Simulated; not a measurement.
**BaAlSiH (P3m1), symmetry broken, then relaxed**

The calculation used DFT LDA, scalar-relativistic, plane waves, PAW. Settings: plane waves to 420 eV, k-mesh 9×9×6 (Γ-centred), Gaussian smearing 0.05 eV. No spin polarisation. Energies are free energies at this smearing, counted from the undisturbed cell; pressure is positive in compression.

Zero of the scan (relaxed at this level; it needn't be the usual structure):

```
Ba Al Si H
1.0
     4.26758    0.00000    0.00000
    -2.13379    3.69583    0.00000
     0.00000    0.00000    5.01708
Ba Al Si H
1 1 1 1
Direct
  0.00000 0.00000 0.00515
  0.66667 0.33333 0.46989
  0.33333 0.66667 0.54435
  0.66667 0.33333 0.12351
```

The atoms are displaced (Å, in the unstrained cell):

```csv
atom,ux,uy,uz
Ba1,0.008,-0.019,-0.014
Al2,-0.012,0.004,0.005
Si3,0.001,0.010,0.005
H4,0.004,0.006,0.004
```

Cell and atoms are then relaxed.

Does the relaxation return to the undisturbed structure?

Yes (up to a choice of domain or origin): same space group and volume, and an energy 0.0 meV/atom from it. The disturbance itself cost 0.8 meV/atom. The final space group reads P3m1 (tolerance 0.05 Å) and the volume changes by -0.04 %.

Final structure:

```
Ba Al Si H
1.0
     4.26758    0.00015   -0.00005
    -2.13366    3.69543   -0.00013
    -0.00006   -0.00021    5.01530
Ba Al Si H
1 1 1 1
Direct
  0.00002 0.00001 0.00529
  0.66668 0.33334 0.46986
  0.33333 0.66666 0.54440
  0.66664 0.33332 0.12336
```

The relaxation, step by step (energy from the first step; small jumps at an unchanged geometry come where the plane waves are selected anew for the new cell):

| step | ΔE (meV/atom) | largest force component (eV/Å) | pressure (GPa) |
| --- | --- | --- | --- |
| 1 | 0.0 | 0.123 | -0.01 |
| 2 | 27.2 | 0.768 | 0.09 |
| 3 | -0.7 | 0.069 | -0.02 |
| 4 | -0.8 | 0.017 | -0.01 |
| 5 | -0.9 | 0.000 | 0.00 |
| 6 | -0.9 | 0.000 | 0.00 |

Cost: 3 runs of about 4.5 core-minutes in all, on Arm Neoverse V1 (shared hosts).